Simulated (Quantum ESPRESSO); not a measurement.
RuN in Quantum ESPRESSO: the effect of functional

RuN:

```xyz
2
Lattice="0.0000 2.2821 2.2821 2.2821 0.0000 2.2821 2.2821 2.2821 0.0000" Properties=species:S:1:pos:R:3 pbc="T T T"
Ru    0.0000    0.0000    0.0000
N     1.1411    1.1411    1.1411
```

The cell comes from a database or a generator and needn't be the stable form of this composition.

Alike in all runs:

```yaml
Program: Quantum ESPRESSO 7.5
Task: phonons
Cutoff: 612 eV
Density_cutoff: 4898 eV
k_mesh: 8 × 8 × 8
Occupations: cold, width 0.2 eV
Spin: no spin polarisation
```

Each run relaxes the cell or the atoms first.

Task: One run gave: relaxed volume 11.17 Å³/atom; highest phonon frequency 553 cm⁻¹. Which functional did it use?
A. AM05
B. PBEsol
C. WC
D. PBE
E. LDA

Result: E.

```tsv
functional	potentials or basis	relaxed volume (Å³/atom)	highest phonon frequency (cm⁻¹)
LDA	GBRV 1.5 LDA	11.17	553
PBE	GBRV 1.5 PBE	11.73	503
PBEsol	GBRV 1.5 PBEsol	11.36	536
PW91	GBRV 1.5 PBE	11.75	503
AM05	GBRV 1.5 PBE	11.35	537
WC	GBRV 1.5 PBE	11.45	530
vdW-DF-cx	GBRV 1.5 PBE	11.48	526
```

Caveats: the mesh is thin for the phonons of a metal; the potentials were made for another functional, which shifts forces and pressure (some runs).

Wall time of the runs: PW91 phonon run, 2.4 min; PBE phonon run, 2.4 min; LDA phonon run, 2.4 min; WC phonon run, 2.5 min; AM05 phonon run, 2.5 min; PBEsol phonon run, 2.5 min; vdW-DF-cx phonon run, 6.8 min. They ran on one thread of Arm Neoverse V1. Each time covers all that its run computed. The hosts were shared, so the times are rough.
